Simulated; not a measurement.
# NbC (Niobocarbide) (Fm-3m): atomic charges with rPW86-PBE

Aim: the atomic charges of NbC (Niobocarbide) with rPW86-PBE.

Everything below comes from runs of the program. Logs are shortened: lines on timing, memory, paths and dates and some standing lists are left out, and cuts for length are marked.

**1. The crystal as given**

Symmetry: Fm-3m, No. 225, cubic system. Conventional cell: a = 4.469 Å, b = 4.469 Å, c = 4.469 Å, α = 90.00°, β = 90.00°, γ = 90.00°. Nb (site symmetry m-3m) has 6 C at 2.23 Å as nearest neighbours. C (site symmetry m-3m) is surrounded by 6 Nb at 2.23 Å.

**2. Atomic charges, rPW86-PBE, non-collinear spin, random start, spin-orbit coupling**

Input file input.yaml:

```yaml
crystal:
  lattice:
    - [0.0, 2.23455, 2.23455]
    - [2.23455, 0.0, 2.23455]
    - [2.23455, 2.23455, 0.0]
  atoms:
    - { symbol: Nb, position: [0.0, 0.0, 0.0], spin: 0.49, spin_axis: [0.133, 0.399, -0.251] }
    - { symbol: C, position: [0.5, 0.5, 0.5] }
hamiltonian:
  xc: { exchange: rpw86, correlation: pbe }
  pseudopotentials: { kind: paw_fr }
magnetization:
  noncollinear: true
  spin_orbit: true
kpoints:
  mp_grid: { grid: [10, 10, 10] }
scf:
  occupations: { method: methfessel_paxton, width: 0.05 }
output:
  forces: true
  stress: true
  eigenvalues: true
  bader: true
  populations: intrinsic
```

Potentials or basis: built-in PAW.

Started as:

```console
$ dft run input.yaml --threads 1 --pin off --max-ram 2560MiB --backend cpu --events-out ev --progress --plain --runs-dir out
```

The log of the run:

```text
Warning: output.stress: scf.convergence.dr2_threshold = 1e-7 eV (the SCF's general default) is looser than the 2e-10 eV advised for a printed stress (1e-10 eV for each atom of the cell: 2). What an SCF threshold leaves in a stress goes as its square root, and in the free energy as the threshold itself, and one threshold admits the most on a small cell: of the crystals measured, under no hybrid functional and no lock of the moments, on runs that ended without the residual-converged pass, on stresses that held no estimate of that error, the worst erred by over 100 MPa in a component at 1e-7 eV an atom and by under 5 at 1e-10. Set scf.convergence.dr2_threshold to 2e-10 eV or tighter. The threshold is an SCF's pass mark: one that does not reach it within its budget of iterations ends unconverged, or closes short of it on a stop that the run arms, and scf.convergence.dr2_threshold's page says what that costs each kind of run
Warning: RAYON_NUM_THREADS=1 ignored (pool sized by the plan → 1); use --threads N
Engine: dft, aarch64-unknown-linux-gnu
Pseudopotentials: kind: paw_fr
Pseudopotential: Nb, paw_fr, valence charge 13, recommended cutoff 420 eV (normal), Nb.paw#standard-fr
Pseudopotential: C, paw_fr, valence charge 4, recommended cutoff 420 eV (normal), C.paw#standard-fr
Functional definition: unnamed
  exchange = rpw86_x
  correlation = pbe_c
Crystal: 2 atoms, lattice volume = 22.315 Å³
Basis set: ecut = 420 eV, 411 PW (Γ), exchange–correlation on 48×48×48 points (8 copies of the dense FFT grid, shifted against one another)
Bands: 26, of which v1, the nominal top of the filled ones, is band 17 counted from 1 (16 counted from 0)
Symmetry: 2 space group operations
Magnetic group: BNS 2.4 (UNI 4), of the structure as read, at distance tolerance 2.8e-5 Å
k-points: 504 of 1000
Projection manifold: j_resolved (fully-relativistic pseudo-atomic orbitals)
Non-local potential: Nb, projectors of the file, l = 0: 3, l = 1: 4, l = 2: 4, l = 3: 2
Non-local potential: C, projectors of the file, l = 0: 2, l = 1: 4, l = 2: 2
PAW form: soft (Blöchl's): semilocal exchange-correlation on the pseudo side does not see the compensation charge
PAW frozen core: Nb, regenerated for the run's functional, and the local potential with it (the file was generated under x = pbe(κ = 0.804, μ = 0.2195149727645171), c = pbe(β = 0.06672455060314922))
PAW frozen core: C, regenerated for the run's functional, and the local potential with it (the file was generated under x = pbe(κ = 0.804, μ = 0.2195149727645171), c = pbe(β = 0.06672455060314922))
PAW one-centre angular grid: Nb, 590 points (default); XC on 96 Gauss nodes
PAW one-centre angular grid: C, 110 points (default); XC on 64 Gauss nodes
Initial density: superposition of atomic densities (chi_scale 0.1, normalization cell, long waves kept (reshape's long-wave potential 0.00 eV rms))
Starting moments: Σ|m| = 0.49 μB on 1 of 2 sites
Initial wavefunctions: pseudopotential atomic-orbital guess
Functional: x = rpw86, c = pbe(β = 0.06672455060314922)
SCF iter   1: F=—  HF=-4851.296042 eV  |F-HF|=—  |Δ(HF+E_count)|=         —  Δρ=1.86e-1  dr2=1.11e1  dr2_m=8.22e-2  ethr=3.10e-3  |M|=5.24e-2 ∫|m|=7.67e-2 μB  |m|>n=0.0e0 m-floor=0.0e0 τ_xc=4.6e-16 mc-row=0.0e0  β_m=0.30  ⟨swp⟩=5.8  Hψ=64411  notcnv=0  defer=113
preconditioner: auto → none  [insulator: Δε(μ)=0.084 eV  Ē_g=10.715 eV  σ=0.050 eV  W_gap=0.91  n_scr=8 (ndim 8)  ℏωp=23.6 eV  f_vac=0.000  D(μ)=0.24/eV (n_scr^D=0)  ε∞_Penn≈5.8]
SCF iter   2: F=—  HF=-4848.621800 eV  |F-HF|=—  |Δ(HF+E_count)|=    2.67e0  S|Δr|=    0.00e0  Δρ=4.18e-2  dr2=1.88e-1  dr2_m=4.31e-2  ethr=3.10e-3  |M|=2.03e-2 ∫|m|=6.19e-2 μB  |m|>n=0.0e0 m-floor=0.0e0 τ_xc=2.9e-6 mc-row=0.0e0  β_m=0.30  ⟨swp⟩=3.0  Hψ=30604  notcnv=0  defer=1442
SCF iter   3: F=—  HF=-4848.618101 eV  |F-HF|=—  |Δ(HF+E_count)|=   3.70e-3  S|Δr|=    0.00e0  Δρ=2.59e-2  dr2=6.28e-2  dr2_m=2.26e-2  ethr=1.11e-3  |M|=1.27e-2 ∫|m|=5.19e-2 μB  |m|>n=0.0e0 m-floor=0.0e0 τ_xc=6.2e-6 mc-row=0.0e0  β_m=0.30  ⟨swp⟩=2.1  Hψ=19325  notcnv=0  defer=1450
[... 22 lines left out ...]
Harris-Foulkes:  -4848.635377 eV  (|F-HF|=1.64e-11)
Internal energy: -4848.635211 eV  (E = F + TS)
E sigma→0 (E₀):  -4848.635336 eV
Entropy (-TS):   -0.000166 eV (-0.083 meV/atom)
Fermi energy:    18.826361 eV
Step filling:    the computed levels leave a gap of 0.0000 eV = 0.0 smearing widths at the electron count; against every level under it full and every level over it empty, smearing changes F+E_penalty+E_count by -0.207 meV and its σ→0 estimate by -0.165 meV
--- Per-component energies (eV) ---
  E_band       = -30.705990
  E_kinetic    = 485.924129
  E_local      = -700.054843  (includes V_loc(G=0)·N_el)
  E_nonlocal   = 141.839668
  E_hartree    = 213.877194
  E_xc         = -226.849368
  E_vxc        = -275.244306  (∫ρ·V_xc dr)
  E_paw        = -3214.398169  (= ΣΔE_a)
  E_vpaw       = -110.925158  (= ΣTr[D̂ρ^β])
  E_aug_tail   = 0.000014  (compensation charges beyond the density's cutoff)
  E_ewald      = -1549.049658
  E_core_change = 0.075822  (= ΣΔE_core)
  E_smearing   = -0.000166  (= −TS)
  E_closure    = -0.000000  (closes the sum)
  Σ components = -4848.635377   (vs F -4848.635377, Δ=0.00e0)
--- Forces (eV/Å), atoms counted from 1 ---
  atom   1  Nb     0.00000000     0.00000000     0.00000000
  atom   2  C      0.00000000     0.00000000     0.00000000
  max |Σ_I F_I| component: 0.00e0 eV/Å
--- Stress (GPa, compression-positive) ---
       13.032266      -0.000001       0.000000
       -0.000001      13.032267       0.000001
        0.000000       0.000001      13.032266
  P = ⅓ Tr σ = 13.0323 GPa (130.323 kbar)
--- Band table (eV; the first three rows and the last of 504) ---
  k-point 0: bands = ["-36.9131", "-36.9131", "-14.0417", "-14.0417", "-11.8996", "-11.8996", "-11.8996", "-11.8996", "5.5852", "5.5853", "17.6645", "17.6645", "17.6645", "17.6645", "17.7636", "17.7636", "18.6668", "18.6668", "18.7370", "18.7370", "18.7370", "18.7370", "19.3717", "19.3717", "19.3717", "19.3717"]
  k-point 1: bands = ["-36.9031", "-36.9031", "-14.0708", "-14.0708", "-11.9620", "-11.9620", "-11.9078", "-11.9078", "5.8336", "5.8336", "16.7119", "16.7119", "17.0355", "17.0355", "17.0853", "17.0853", "18.1710", "18.1710", "18.1979", "18.1979", "19.2385", "19.2385", "21.0263", "21.0263", "21.0318", "21.0318"]
  k-point 2: bands = ["-36.8769", "-36.8769", "-14.1508", "-14.1508", "-12.1160", "-12.1160", "-11.9292", "-11.9292", "6.5227", "6.5227", "15.1410", "15.1410", "15.7143", "15.7143", "15.7460", "15.7460", "18.7719", "18.7719", "18.7815", "18.7815", "19.8194", "19.8194", "23.1662", "23.1662", "23.1697", "23.1697"]
  k-point 503: bands = ["-36.8074", "-36.8074", "-14.3878", "-14.3878", "-12.4589", "-12.4589", "-11.9845", "-11.9845", "9.1858", "9.1858", "11.4923", "11.4923", "13.8565", "13.8565", "13.8898", "13.8898", "21.0898", "21.0898", "21.0930", "21.0930", "22.5081", "22.5081", "24.8898", "24.8898", "27.7975", "27.7975"]
--- intrinsic populations: 2 sites ---
  site symbol       q [e]
     0     Nb     12.2966
     1      C      4.7034
  spilling = 0.000000 (of n_electrons = 17.000000)
--- Bader charges: 2 sites ---
  site symbol  charge [e]  shift [e]  m_x [muB]  m_y [muB]  m_z [muB]
     0     Nb      1.7682     0.0015     0.0000     0.0000     0.0000
     1      C     -1.7682     0.0015     0.0000     0.0000     0.0000
  estimated error of the sums over rays = 6.8e-4 e
```

bader_charges.tsv:

```text
# site	symbol	x_ang	y_ang	z_ang	partial_charge_e	electrons	volume_ang3	relative_density_drop	shared_charge_e	partial_wave_shift_e	spin_moment_x_mub	spin_moment_y_mub	spin_moment_z_mub
# quadrature_error_electrons = 6.8e-4
0	Nb	0.0000	0.0000	0.0000	1.76818	39.23182	11.02	-	1.76818	0.00146	0.00000	0.00000	0.00000
1	C	2.2346	2.2346	2.2346	-1.76818	7.76818	11.30	-	-1.76818	0.00146	0.00000	0.00000	0.00000
```

populations.tsv:

```text
# site	symbol	l	j	q
# orbitals = intrinsic
# n_electrons = 17.000000
# spilling = 0.000000
# projection_atom_Nb: [Ar 3d10] 4s2 4p6 4d4 5s1
# projection_atom_C: [He] 2s2 2p2
0	Nb	0_4S	0.5	1.897957
0	Nb	0_5S	0.5	0.457001
0	Nb	1_4P	0.5	1.995051
0	Nb	1_4P	1.5	3.988656
0	Nb	2_4D	1.5	1.609051
0	Nb	2_4D	2.5	2.348858
1	C	0_2S	0.5	1.284207
1	C	1_2P	0.5	1.144043
1	C	1_2P	1.5	2.275176
```

It took 2 min on 1 thread of Arm Neoverse V2, shared host; peak memory 0.79 GiB.

What came out:

```yaml
Free_energy: -4848.6354 eV
Pressure: 13.0 GPa
Band_gap_on_the_k_mesh: none (metal or under the smearing width)
Net_moment: 0.00 μB per cell
Absolute_moment: 0.00 μB per cell
Bader_charges: Nb +1.77; C -1.77 e
```

Moments on the atoms (μB; x, y, z):
```
Nb  0.00 0.00 0.00
C   0.00 0.00 0.00
```

Caveat: the PAW data sets come from PBE, with cores solved anew for the run's functional, which leaves a small shift of forces and pressure; the starting moments weren't kept; the thresholds are loose for stress.
